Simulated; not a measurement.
**Two states of MnSe**

```yaml
crystal:
  lattice:
    - [2.72038, 2.72038, 5.44076]
    - [5.44076, 2.72038, 2.72038]
    - [2.72038, 5.44076, 2.72038]
  atoms:
    - { symbol: Mn, position: [0.00000, 0.00000, 0.00000] }
    - { symbol: Mn, position: [0.50000, 0.50000, 0.50000] }
    - { symbol: Se, position: [0.25000, 0.25000, 0.25000] }
    - { symbol: Se, position: [0.75000, 0.75000, 0.75000] }
```

Level: PBE, with U_eff = 3.26 eV on Mn d, V = 0.25 eV between Mn d and Se p within 3.264 Å (all-electron-ortho-atomic projectors); 420 eV; 6×6×6 Γ-centred mesh; fermi-dirac occupations (width 0.1 eV); the program, fixed geometry.

State A: Mn1 up, Mn2 up (collinear spin). State B: Mn1 up, Mn2 down (collinear spin).

Q: Which state is lower, and how do they differ?

A: State B is lower by 34.6 meV an atom at zero smearing; in free energy at this smearing B lies -33.8 meV an atom from A.

| state | free energy (meV/atom) | largest moment in a small sphere (μB) | net moment (μB/cell) | gap on mesh (eV) | pressure (GPa) | largest force (eV/Å) |
| --- | --- | --- | --- | --- | --- | --- |
| A | 33.8 | 4.53 | 10.00 | 0.15 | 4.2 | 0.00 |
| B | 0.0 | 4.42 | 0.00 | 1.44 | 2.6 | 0.00 |

Origin: a database entry at a rescaled volume. Caveats: the k mesh is coarse if the cell is a metal; the gap is not wide against the smearing.

Timing: of two timed runs behind this (inputs of 4 atoms), the shorter took 68 s of wall time and the longer 2.1 min, on one thread (processor not recorded). The program was a development build.
